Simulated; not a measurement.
# SiO$_{2}$: a vibration from a frozen displacement

The calculation used DFT r2SCAN, scalar-relativistic, plane waves, PAW. Cutoff 500 eV, Γ-centred 6×6×4 k-points, Gaussian smearing of 0.05 eV. No spin polarisation. Energies are free energies at this smearing, counted from the undisturbed cell; pressure is positive in compression.

Reference structure (relaxed at this level):

```
Si O
1.0
     4.92497    0.00000    0.00000
    -2.46248    4.26515    0.00000
     0.00000    0.00000    5.41747
Si O
3 6
Cartesian
  2.3115 0.0000 1.8058
  -1.1558 2.0018 3.6116
  1.3067 2.2633 0.0000
  1.3750 1.1448 1.1644
  3.2461 0.6184 2.9702
  2.7664 2.5020 4.7760
  0.3039 1.7632 4.2531
  -1.0875 3.1204 2.4473
  0.7836 3.6467 0.6414
```

Atom 1 (Si) is moved by x along the Cartesian unit vector (-0.581, 0.710, -0.398); the cell and all other atoms stay fixed. The cell's volume is 113.80 Å³; the moved atoms weigh 28.085 u together and the others 152.164 u.

| x (Å) | ΔE (meV/cell) | total force on the moved atoms along the move (eV/Å) | pressure (GPa) |
| --- | --- | --- | --- |
| -0.2000 | 701.36 | 5.9800 | 1.7553 |
| -0.1500 | 424.66 | 5.0367 | 1.0896 |
| -0.1000 | 203.20 | 3.7629 | 0.5307 |
| -0.0500 | 54.73 | 2.1070 | 0.1365 |
| 0.0000 | 0.00 | 0.0005 | -0.0259 |
| 0.0500 | 63.70 | -2.6476 | 0.1172 |
| 0.1000 | 275.78 | -5.9585 | 0.6507 |
| 0.1500 | 673.23 | -10.0928 | 1.6686 |
| 0.1750 | 955.49 | -12.5333 | 2.3942 |
| 0.2000 | 1302.31 | -15.2646 | 3.2834 |

What frequency belongs to this motion?

The force constant is k = −dF/dx = 47.546 eV/Å², from the parabola through x = -0.0500, 0 and 0.0500. In every cell the moved atoms swing against the rest, so the mass is μ = m₁m₂/(m₁ + m₂) = 23.709 u, and ν̃ = 521.5 cm⁻¹ × √(|k|/μ) = 738 cm⁻¹. The pattern needn't be a normal mode: ν̃² is then a weighted mean of the squared nonzero frequencies at the zone centre of this cell, taken without macroscopic field, so it lies between the lowest and the highest of them.

How far does the harmonic law reach?

At x = -0.200 Å, kx²/2 = 950.92 meV against the computed 701.36 meV (-26.2 %): the well softens in this direction at large amplitude.

Timing: 10 of the runs behind this (r2SCAN single point; inputs of 9 atoms) needed 9.4 to 15 s of wall time each (median 12 s), on 2 threads of Intel Xeon 6975P-C (Granite Rapids) or virtual AMD Turin (Zen 5). Launch command: `dft run input.yaml --threads 2 --pin off --max-ram 5120MiB --backend cpu --events-out ev --progress --plain --runs-dir out`. The hosts were shared with other jobs. The program was a development build.
